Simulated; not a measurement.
## ZrSeS: the effect of functional

ZrSeS:

```
Zr Se S
1.0
     3.77486    0.00000    0.00000
    -1.88743    3.26912    0.00000
     0.00000    0.00000    6.27611
Zr Se S
1 1 1
Direct
  0.00000 0.00000 0.01251
  0.66667 0.33333 0.75338
  0.33333 0.66667 0.23411
```

The cell comes from a database or a generator and needn't be the stable form of this composition.

The cell isn't the ideal one: volume scaled by 1.02.

Alike in all runs:

- Program: an electronic-structure code
- Task: single point
- Potentials or basis: all-electron LAPW, scalar-relativistic
- Cutoff: 209 eV (chosen from the basis error)
- Basis error allowed: 0.002 eV/atom
- k mesh: 8 × 8 × 5
- Occupations: fermi-dirac, width 0.05 eV
- Spin: no spin polarisation

Problem. One run gave: gap on the mesh 0.63 eV; pressure -5.7 GPa; largest force 0.53 eV/Å. Which functional did it use?
A. r2SCAN
B. LDA
C. PBEsol

Solution. B.

```tsv
functional	gap on the mesh (eV)	pressure (GPa)	largest force (eV/Å)
LDA	0.63	-5.7	0.53
PBEsol	0.67	-3.9	0.38
r2SCAN	1.04	-1.7	0.24
```

Caveats: an odd mesh through Γ misses points on the zone boundary, where band edges often lie; this functional lacks dispersion, which binds the layers, so the pressure and a relaxed spacing across them are unreliable (some runs).

Wall times with 3 atoms in the input: LDA single point, 22 s; PBEsol single point, 23 s; r2SCAN single point, 27 s. They ran on 2 threads of Arm Neoverse V1. Launch command: `dft run input.yaml --threads 2 --pin off --max-ram 6144MiB --backend cpu --events-out ev --progress --plain --runs-dir out`. Each time covers all that its run computed. The hosts were shared, and the program was a development build.
